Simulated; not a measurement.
TiTe under changes of volume

One of the cells (20.463 Å³/atom); the others are scaled copies at fixed shape and fractional positions:

```
Te Ti
1.0
     3.84200    0.00000    0.00000
    -1.92100    3.32727    0.00000
     0.00000    0.00000    6.40300
Te Ti
2 2
Direct
  0.66667 0.33333 0.75000
  0.33333 0.66667 0.25000
  0.00000 0.00000 0.50000
  0.00000 0.00000 0.00000
```

| Property | Result |
| --- | --- |
| Program | unnamed code |
| Functional | r2SCAN |
| Potentials or basis | all-electron LAPW, scalar-relativistic |
| Cutoff | 231 eV (chosen from the basis error) |
| Basis error allowed | 0.002 eV/atom |
| k mesh | 8 × 8 × 4 |
| Occupations | fermi-dirac, width 0.05 eV |
| Spin | no spin polarisation |

```tsv
volume (Å³/atom)	energy over the lowest point (meV/atom)	pressure (GPa)
19.235	121.65	16.2
19.644	84.60	13.0
20.054	55.16	10.2
20.463	32.61	7.6
20.872	?	?
21.281	5.61	3.2
21.691	0.00	1.3
```

Task: What does the run at 20.872 Å³/atom give?

Result: Energy over the lowest point 16.29 meV/atom; pressure 5.3 GPa.

Worked out: A Birch-Murnaghan fit of order 3 (a polynomial in V^(-2/3)) to the other rows has its minimum at 21.99 Å³/atom, just outside them, with B0 = V·E''(V) = 90 GPa and B' = 4.3 at fixed shape and positions, which overstates the stiffness. It gives 16.31 meV/atom at 20.872 Å³/atom, against the run's 16.29, and -dE/dV = 5.3 GPa, against 5.3.

Energies are extrapolated to zero smearing.

Cost: 7 timed runs behind this (r2SCAN single point; inputs of 4 atoms) took 17 to 18 s of wall time each (median 17 s), on 2 threads of Arm Neoverse V1. Launch command: `dft run input.yaml --threads 2 --pin off --max-ram 8192MiB --backend cpu --events-out ev --progress --plain --runs-dir out`. The hosts were shared, and the program was a development build.
